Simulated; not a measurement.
Runs of the program on NaH. Symmetry: Fm-3m, No. 225, cubic system. Conventional cell: a = 4.880 Å, b = 4.880 Å, c = 4.880 Å, α = 90.00°, β = 90.00°, γ = 90.00°. Na (site symmetry m-3m) has 6 H at 2.44 Å as nearest neighbours. H (site symmetry m-3m) has 6 Na at 2.44 Å as nearest neighbours.

```tsv
task	level	cutoff (eV)	basis error allowed	gap on the mesh (eV)	pressure (GPa)
band structure	PBEsol	151	0.001 eV/atom	-	-1.2
single point	PBEsol	151	0.001 eV/atom	(a)	-1.2
band structure	LDA	151	0.001 eV/atom	-	-2.6
band structure	r2SCAN	153	0.001 eV/atom	4.61	-1.2
```

Alike in all rows: potentials or basis all-electron LAPW, scalar-relativistic; no spin polarisation; cell as given; k mesh 9 × 9 × 9; smearing fermi-dirac 0.05 eV.

Estimate the missing entries.

(a) 3.82.

Caveats: an odd mesh through Γ misses points on the zone boundary, where band edges often lie (some runs); the mesh misses the band edges, which the band path finds closer together (some runs).

Wall time of the runs with 2 atoms in the input: PBEsol single point, 2.6 s; LDA band structure, 3.1 s; PBEsol band structure, 3.2 s; r2SCAN band structure, 4.2 s. They ran on one thread of Arm Neoverse V1. Each time covers all that its run computed. The hosts were shared with other jobs. The program was a development build.
